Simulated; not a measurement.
**Varying the input for YHg**

The reference input for the program (plane-wave DFT with PAW):

```yaml
crystal:
  lattice:
    - [3.682, 0.0, 0.0]
    - [0.0, 3.682, 0.0]
    - [0.0, 0.0, 3.682]
  atoms:
    - { symbol: "Y", position: [0.5, 0.5, 0.5] }
    - { symbol: Hg, position: [0.0, 0.0, 0.0] }
basis:
  ecutwfc: 420
kpoints:
  mp_grid: { grid: [4, 4, 4] }
hamiltonian:
  xc: pbe
scf:
  occupations: { method: gaussian, width: 0.1 }
output:
  forces: true
  stress: true
  eigenvalues: true
```

Command:

```bash
dft run input.yaml --threads 1 --pin off --max-ram 1331MiB --backend cpu --events-out ev --progress --plain --runs-dir out
```

The run converges in 6 SCF iterations on 10 irreducible k-points: pressure 2.20 GPa, no gap.

These settings were drawn at random to show what each does; none of the numbers is a converged property of the crystal. Each trial's input is given as a difference from the reference's; energies are extrapolated to zero smearing where there is one, and pressure is positive in compression. Charged cells sit in a uniform background, and their pressures hang on that convention.

Trial 1:

```diff
 hamiltonian:
-  xc: pbe
+  xc: pw92
```

The run converges in 6 SCF iterations on 10 irreducible k-points: pressure -3.88 GPa, no gap.

Trial 2:

```diff
 kpoints:
-  mp_grid: { grid: [4, 4, 4] }
+  mp_grid: { kspacing: 0.31 }
 hamiltonian:
-  xc: pbe
+  xc: pw92
 scf:
-  occupations: { method: gaussian, width: 0.1 }
+  occupations: { method: tetrahedron_uncorrected }
```

The run converges in 6 SCF iterations on 20 irreducible k-points: pressure -3.44 GPa, no gap. It warns that the printed bands weren't solved further after the SCF.

Trial 3:

```diff
 basis:
+  ecutrho_ratio: 5
 kpoints:
-  mp_grid: { grid: [4, 4, 4] }
+  mp_grid: { grid: [2, 2, 2] }
 hamiltonian:
-  xc: pbe
+  xc: pbesol
 scf:
+  mixing: { algorithm: broyden, ndim: 1, beta: 1.0, preconditioner: none }
+  convergence: { dr2_threshold: "1e-13 eV" }
+  max_iter: 96
```

The run converges in 72 SCF iterations on 4 irreducible k-points: pressure -0.18 GPa, no gap.

Trial 4:

```diff
 crystal:
+  symmetry: { tolerance: 0.001 }
+total_charge: 0.1
```

The run converges in 6 SCF iterations on 10 irreducible k-points: pressure 3.09 GPa (with the neutralising background of the charged cell), no gap.

Trial 5:

```diff
 basis:
-  ecutwfc: 420
+  ecutwfc: 410
+  ecutrho_ratio: 8
 kpoints:
-  mp_grid: { grid: [4, 4, 4] }
+  mp_grid: { grid: [3, 3, 4] }
 hamiltonian:
-  xc: pbe
+  xc: rpbe
 scf:
+  n_extra_bands: 5
+  mixing: { algorithm: anderson, ndim: 1, beta: 0.01, preconditioner: none }
+  initial_density: { chi_scale: 0, normalization: atom }
+  max_iter: 58
```

The run converges in 37 SCF iterations on 9 irreducible k-points: pressure 4.59 GPa, no gap. It warns that the cutoff lies under the recommended one, 420 eV for these potentials; that the mesh lowers the symmetry.

Trial 6:

```diff
 basis:
-  ecutwfc: 420
+  ecutwfc: 500
 kpoints:
-  mp_grid: { grid: [4, 4, 4] }
+  mp_grid: { kspacing: 0.73 }
+  band_path: { path: ["Γ", Q, X], npoints: 5 }
 hamiltonian:
-  xc: pbe
+  xc: r2scan
 scf:
-  occupations: { method: gaussian, width: 0.1 }
+  occupations: { method: methfessel_paxton, width: 0.057 }
+  lower_state_search: "off"
+  n_extra_bands: 20
+  max_iter: 91
```

The program refuses the input:

```text
Error: invalid value for `kpoints.band_path.path`: band-path label `Q` is not a tabulated point of the CUB Brillouin zone — supply the fractional reciprocal coordinate `[kx, ky, kz]` instead
```

Next try, with these keys changed back:

```diff
 kpoints:
-  band_path: { path: ["Γ", Q, X], npoints: 5 }
```

The run converges in 6 SCF iterations on 4 irreducible k-points: pressure 0.97 GPa, no gap.

Timing: 7 of the runs behind this (inputs of 2 atoms) needed 1.9 to 10 s of wall time each (median 2.4 s), on one thread (processor not recorded). Of these: PBE single point (2 runs), 1.9 to 2.3 s each; r2SCAN single point, 3.8 s; PBEsol single point, 7.1 s; RPBE single point, 10 s. This isn't a like-for-like benchmark. The program was a development build.
